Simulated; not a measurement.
# Relaxing GeAs

All numbers below come from an electronic-structure code, DFT PBE, scalar-relativistic, plane waves, PAW.

The start is a database structure of GeAs, space group I4mm (No. 107).

The final relaxation ran on this input, with the default PAW datasets:

```yaml
crystal:
  lattice:
    - [-1.8634613386, 1.8634613386, 3.019925306]
    - [1.8634613386, -1.8634613386, 3.019925306]
    - [1.8634613386, 1.8634613386, -3.019925306]
  atoms:
    - { symbol: Ge, position: [0.9974379059, 0.9974379059, 0.0] }
    - { symbol: As, position: [0.4165620941, 0.4165620941, 0.0] }
basis:
  ecutwfc: 420
kpoints:
  mp_grid: { grid: [20, 20, 20] }
hamiltonian:
  xc: pbe
scf:
  occupations: { method: gaussian, width: 0.1 }
output:
  forces: true
  stress: true
  eigenvalues: true
relax:
  adjacent_minimum: "off"
  f_tol: 0.01
  max_steps: 80
  cell: { stress_tol: 0.05 }
```

Launched as:

```bash
dft run input.yaml --threads 1 --pin off --max-ram 2560MiB --backend cpu --events-out ev --progress --plain --runs-dir out
```

It took 3.5 min on 1 thread of Arm Neoverse V1, with other jobs on the host, peak memory 0.79 GiB.

The program printed at the end:

```
SCF converged after 5 iterations
Free energy (F): -9151.017731 eV
Harris-Foulkes:  -9151.017731 eV  (|F-HF|=0.00e0)
Internal energy: -9151.014476 eV  (E = F + TS)
E sigma→0 (E₀):  -9151.016104 eV
Entropy (-TS):   -0.003255 eV (-1.627 meV/atom)
Fermi energy:    9.973226 eV
--- Per-component energies (eV) ---
  E_band       = -364.702826
  E_kinetic    = 212.931973
  E_local      = -3938.201220  (includes V_loc(G=0)·N_el)
  E_nonlocal   = -254.088303
  E_hartree    = 1917.420946
  E_xc         = -154.507931
  E_vxc        = -143.433325  (∫ρ·V_xc dr)
  E_paw        = -3852.824253  (= ΣΔE_a)
  E_vpaw       = -76.754024  (= ΣTr[D̂ρ^β])
  E_aug_tail   = 0.000291  (compensation charges beyond the density's cutoff)
  E_ewald      = -3081.745978
  E_smearing   = -0.003255  (= −TS)
  E_closure    =  0.000000  (closes the sum)
  Σ components = -9151.017731   (vs F -9151.017731, Δ=0.00e0)
--- Forces (eV/Å), atoms counted from 1 ---
  atom   1  Ge     0.00000000     0.00000000     0.00062322
  atom   2  As     0.00000000     0.00000000    -0.00062330
  max |Σ_I F_I| component: 8.00e-8 eV/Å
--- Stress (GPa, compression-positive) ---
       -0.002502       0.000000       0.000000
        0.000000      -0.002502       0.000000
        0.000000       0.000000      -0.010226
  P = ⅓ Tr σ = -0.0051 GPa (-0.051 kbar)
--- Relaxed structure (3 steps of the walk, 3 accepted, 1 SCFs on fresh bases) ---
  F+E_penalty+E_count = -9151.01773098 eV   max|allowed force component| = 6.233e-4 eV/Å   (the final SCF, on the basis selected at the relaxed cell)
  cell:  # Å, volume = 42.0783 Å³
    - [-1.866268, 1.866268, 3.020303]
    - [1.866268, -1.866268, 3.020303]
    - [1.866268, 1.866268, -3.020303]
  atoms:
    - { symbol: Ge, position: [0.997758, 0.997758, 0.000000] }
    - { symbol: As, position: [0.416242, 0.416242, 0.000000] }
```

Absolute energies hang on the potentials; compare differences alone.

The result has space group I4mm (No. 107). Ge has 1 As at 2.53 Å and 4 As at 2.68 Å; As is coordinated by 1 Ge at 2.53 Å and 4 Ge at 2.68 Å.

Against the elements it lies at 0.05 eV/atom. Energies over the elements count from the elements' standard structures at the same level, with no empirical corrections.

For metals, differences of a few meV/atom aren't resolved.

A structure relaxed within its symmetry needn't be a true minimum.